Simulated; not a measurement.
## SnS2 (Berndtite-2T) under changes of volume

One of the cells (22.432 Å³/atom); the others are scaled copies at fixed shape and fractional positions:

```xyz
3
Lattice="3.6390 0.0000 0.0000 -1.8195 3.1515 0.0000 0.0000 0.0000 5.8680" Properties=species:S:1:pos:R:3 pbc="T T T"
Sn    0.0000    0.0000    0.0000
S     1.8195    1.0505    4.4010
S     0.0000    2.1010    1.4670
```

* Program: an electronic-structure code
* Functional: PBEsol
* Potentials or basis: built-in PAW
* Cutoff: 420 eV (not typed: the program's choice for these potentials)
* k mesh: 8 × 8 × 5
* Occupations: fermi-dirac, width 0.05 eV
* Spin: no spin polarisation

```csv
volume (Å³/atom),energy over the lowest point (meV/atom),pressure (GPa),gap on the mesh (eV),largest force (eV/Å)
21.086,35.07,7.3,1.50,0.775
21.535,17.88,5.0,1.46,0.531
21.983,6.72,3.0,1.41,0.306
22.432,?,?,?,?
22.880,0.00,-0.5,1.33,0.091
23.329,3.34,-1.9,1.29,0.266
23.778,10.52,-3.2,1.25,0.427
```

Question: What does the run at 22.432 Å³/atom give?

Answer: Energy over the lowest point 0.95 meV/atom; pressure 1.2 GPa; gap on the mesh 1.37 eV; largest force 0.099 eV/Å.

Worked out: A Birch-Murnaghan fit of order 3 (a polynomial in V^(-2/3)) to the other rows has its minimum at 22.75 Å³/atom with B0 = V·E''(V) = 80 GPa and B' = 4.7 at fixed shape and positions, which overstates the stiffness. It gives 0.96 meV/atom at 22.432 Å³/atom, against the run's 0.95, and -dE/dV = 1.2 GPa, against 1.2. A straight line through the other rows of the gap, of slope -2.09 eV per unit of ln V, gives 1.37 eV, against the run's 1.37.

Energies are extrapolated to zero smearing.

Caveats: odd divisions of the mesh miss points on the zone boundary, where band edges often lie, so the gap on the mesh can be too wide; spin-orbit coupling is left out, which moves the levels of the heavy elements; this functional lacks dispersion, which binds the layers, so the pressure and a relaxed spacing across them are unreliable; the PAW data sets come from PBE, with cores solved anew for the run's functional, which leaves a small shift of forces and pressure.

A mesh can miss the band edges.

Time and hardware: 7 timed runs behind this (PBEsol single point; inputs of 3 atoms) took 2.6 to 3.7 s of wall time each (median 2.9 s), on one thread of Intel Xeon at 2.3 GHz. Launch command: `dft run input.yaml --threads 1 --pin off --max-ram 3584MiB --backend cpu --events-out ev --progress --plain --runs-dir out`. The hosts were shared, and the program was a development build.
